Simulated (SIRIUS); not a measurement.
# TlBr under changes of volume

One of the cells (32.153 Å³/atom); the others are scaled copies at fixed shape and fractional positions:

```
Tl Br
1.0
     4.00636    0.00000    0.00000
     0.00000    4.00636    0.00000
     0.00000    0.00000    4.00636
Tl Br
1 1
Direct
  0.00000 0.00000 0.00000
  0.50000 0.50000 0.50000
```

| Item | Value |
| --- | --- |
| Program | SIRIUS 7.12.0 |
| Functional | PBEsol |
| Potentials or basis | all-electron FP-LAPW |
| Cutoff | 167 eV |
| Basis | apw+lo standard |
| k mesh | 7 × 7 × 7 |
| Occupations | fermi-dirac, width 0.05 eV |
| Spin | no spin polarisation |

| volume (Å³/atom) | energy over the lowest point (meV/atom) | gap on the mesh (eV) |
| --- | --- | --- |
| 29.631 | 0.00 | 2.11 |
| 30.262 | ? | ? |
| 30.892 | 2.11 | 2.16 |
| 32.153 | 11.28 | 2.22 |
| 32.783 | 18.12 | 2.24 |
| 33.414 | 26.19 | 2.27 |

Task: What does the run at 30.262 Å³/atom give?

Result: Energy over the lowest point 0.06 meV/atom; gap on the mesh 2.13 eV.

Worked out: A Birch-Murnaghan fit of order 3 (a polynomial in V^(-2/3)) to the other rows has its minimum at 29.92 Å³/atom with B0 = V·E''(V) = 25 GPa and B' = 4.2. It gives 0.07 meV/atom at 30.262 Å³/atom, against the run's 0.06. A straight line through the other rows of the gap, of slope 1.33 eV per unit of ln V (its deformation potential), gives 2.14 eV, against the run's 2.13.

Energies are extrapolated to zero smearing.

Caveats: spin-orbit coupling is left out, which as a rule narrows the gap of such compounds by several tenths of an eV; an odd mesh through Γ misses points on the zone boundary, where band edges often lie.

Timing: 6 timed runs behind this (PBEsol equation of state; inputs of 2 atoms) took 78 to 85 s of wall time each (median 82 s), on one thread of Arm Neoverse V2. The hosts were shared with other jobs, which can slow a run.
